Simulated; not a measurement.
# TiGa: one contact scaled

An exercise on one series of results from a longer session: the logs are not shown, and one member is left open.

Method: DFT LDA, with the methods named in each step.

1 further run of the same task is left out (it didn't finish). Runs told in other sessions of the task aren't counted.

## Starting point

It takes space group P4/mmm (No. 123, tetragonal). The conventional cell has a = 2.796 Å, b = 2.796 Å, c = 3.953 Å, α = 90.00°, β = 90.00°, γ = 90.00°. Ti (site symmetry 4/mmm) has 8 Ga at 2.80 Å and 4 Ti at 2.80 Å in its first shell of neighbours. Ga (site symmetry 4/mmm) is surrounded by 8 Ti at 2.80 Å and 4 Ga at 2.80 Å.

Coordinates:

```
CELL_PARAMETERS angstrom
2.79596 0.00000 0.00000
0.00000 2.79596 0.00000
0.00000 0.00000 3.95289
ATOMIC_POSITIONS crystal
Ti 0.50000 0.50000 0.50000
Ga 0.00000 0.00000 0.00000
```

Atoms are numbered in the order of the input: Ti1, Ga2.

The first run:

Contents of input.yaml:

```yaml
crystal:
  lattice:
    - [2.7959607906, 0.0, 0.0]
    - [0.0, 2.7959607906, 0.0]
    - [0.0, 0.0, 3.95288802]
  atoms:
    - { symbol: Ti, position: [0.5, 0.5, 0.5] }
    - { symbol: Ga, position: [0.0, 0.0, 0.0] }
kpoints:
  mp_grid: { grid: [11, 11, 8] }
scf:
  occupations: { method: fermi_dirac, width: 0.05 }
hamiltonian:
  xc: lda
  pseudopotentials: { kind: all_electron, lapw: { basis_error: 0.001 } }
output:
  forces: true
  stress: true
  eigenvalues: true
  populations: true
```

The run is started by

```console
$ dft run input.yaml --threads 1 --pin off --max-ram 2048MiB --backend cpu --events-out ev --progress --plain --runs-dir out
```

Steps of the session up to this table: The bond as given, LAPW; Shortest bond scaled by 1, crystal datasets; Shortest bond scaled by 0.76, LAPW; Shortest bond scaled by 0.7, LAPW; Shortest bond scaled by 0.64, LAPW; Shortest bond scaled by 0.58, LAPW.

One of the session's tables, all rows but one given; the rest of the session is left out.

| method | length (Å) | F from the given length (eV/cell) | force along the bond (eV/Å) | pressure (GPa) | largest force (eV/Å) |
| --- | --- | --- | --- | --- | --- |
| LAPW | 1.621 | 9.498 | 31.819 | 89.91 | 31.843 |
| LAPW | 1.789 | 5.397 | 18.414 | 55.34 | 18.455 |
| LAPW | 1.957 | ? | ? | ? | ? |
| LAPW | 2.125 | 1.596 | 6.333 | 16.12 | 6.407 |
| LAPW | 2.796 | 0.000 | 0.000 | -7.01 | 0.000 |
| PAW | 1.621 | 9.330 | 30.413 | 85.80 | 30.438 |
| PAW | 1.789 | 5.368 | 18.065 | 54.16 | 18.107 |
| PAW | 1.957 | 2.998 | 10.777 | 31.98 | 10.838 |
| PAW | 2.125 | 1.595 | 6.325 | 16.04 | 6.400 |
| PAW | 2.796 | 0.000 | 0.000 | -7.03 | 0.000 |
| PAW (level accurate) | 1.621 | – | 31.855 | 90.00 | 31.879 |
| crystal datasets | 2.796 | – | 0.000 | -7.01 | 0.000 |

**Question.** Estimate the row for LAPW, 1.957.

**Answer.** F from the given length (eV/cell): 3.002; force along the bond (eV/Å): 10.817; pressure (GPa): 32.19; largest force (eV/Å): 10.878.

Caveats from the session: Rows by PAW come from runs of the same series that aren't printed here. Warnings in the runs' records: crystal datasets made.

Run times: 12 timed runs behind this (inputs of 2 atoms) took 4.1 s to 7.5 min of wall time each (median 23 s), on one thread of Arm Neoverse V1. The hosts were shared, so the times are rough. The program was a development build.
